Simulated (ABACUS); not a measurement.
The system is NdH2.

```
CELL_PARAMETERS angstrom
0.00000 2.73500 2.73500
2.73500 0.00000 2.73500
2.73500 2.73500 0.00000
ATOMIC_POSITIONS crystal
Nd 0.00000 0.00000 0.00000
H 0.75000 0.75000 0.75000
H 0.25000 0.25000 0.25000
```

```yaml
Program: ABACUS 3.10.1
Task: single point
Functional: PBE
Potentials_or_basis: PseudoDojo NC SR 0.4.1 PBE standard, lanthanides 3+ (f in core)
Cutoff: 993 eV
Density_cutoff: 3973 eV
Basis: plane waves
k_mesh: 8 × 8 × 8
Occupations: fermi-dirac, width 0.05 eV
Spin: collinear spin, ferromagnetic start
Starting_moments: "[1.0, 1.0, 1.0] μB"
```

On this cell: largest force zero by symmetry; net moment 0.00 μB per cell; band gap on the k mesh none (metal or under the smearing width).

The same run follows on a disturbed copy (atoms moved at random, drawn with an rms of 0.05 Å):

```
Nd H
1.0
     0.00000    2.73500    2.73500
     2.73500    0.00000    2.73500
     2.73500    2.73500    0.00000
Nd H
1 2
Direct
  0.00101 0.00032 0.99790
  0.73359 0.75118 0.76483
  0.24813 0.27298 0.24282
```

Problem. What changes?

Solution. The energy (extrapolated to zero smearing) moves by +5.6 meV/atom; largest force 0.279 eV/Å; net moment 0.00 μB per cell; band gap on the k mesh none (metal or under the smearing width).

Forces on the atoms (eV/Å):
```
Nd   0.259 -0.098  0.031
H   -0.125  0.007  0.184
H   -0.134  0.091 -0.214
```

Caveats: the magnetic or orbital state may not be the lowest; all typed moments are zero, and the program then starts from 1 μB on every atom; spin-orbit coupling is left out, which moves the levels of the heavy elements; the 4f electrons are frozen in the core as for a trivalent ion, so they carry no moment and show no levels.

Of two timed runs behind this (PBE single point; inputs of 3 atoms), the shorter took 7.6 s of wall time and the longer 55 s, on 4 MPI ranks of Intel Xeon 6975P-C (Granite Rapids). Launch command: `OMP_NUM_THREADS=1 mpirun -np 4 abacus > log`. The hosts were shared, so the times are rough.
